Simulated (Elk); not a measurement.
Crystal: MoS2.

```xyz
6
Lattice="3.1690 0.0000 0.0000 -1.5845 2.7444 0.0000 0.0000 0.0000 12.3240" Properties=species:S:1:pos:R:3 pbc="T T T"
Mo    1.5845    0.9148    9.2430
Mo    0.0000    1.8296    3.0810
S     1.5845    0.9148    4.6461
S     0.0000    1.8296   10.8081
S     1.5845    0.9148    1.5159
S     0.0000    1.8296    7.6779
```

Base run:

* Program: Elk 11.2.3 (patched build)
* Functional: TB-mBJ
* Potentials or basis: APW+lo
* rgkmax: 8
* k mesh: 10 × 10 × 3
* Occupations: fermi-dirac, width 0.05 eV
* Spin: no spin polarisation

Its results: band gap on the k mesh 1.15 eV, indirect (least direct gap 1.88 eV).

Q: The run is repeated on the same cell with these changes: functional from TB-mBJ to PBEsol. What comes out?

A: Band gap on the k mesh 0.88 eV, indirect (least direct gap 1.87 eV).

Caveats: some core charge leaks from the spheres; this is a model potential without an energy functional, so only levels have meaning (some runs).

A k mesh can miss the band edges.

Wall-clock times with 6 atoms in the input: PBEsol band structure, 55 s; TB-mBJ band structure, 7.1 min. They ran on 8 threads of Arm Neoverse V2. Launch command: `OMP_NUM_THREADS=8 elk`. The times give a sense of scale, and aren't a controlled comparison. The hosts were shared with other jobs, which can slow a run.
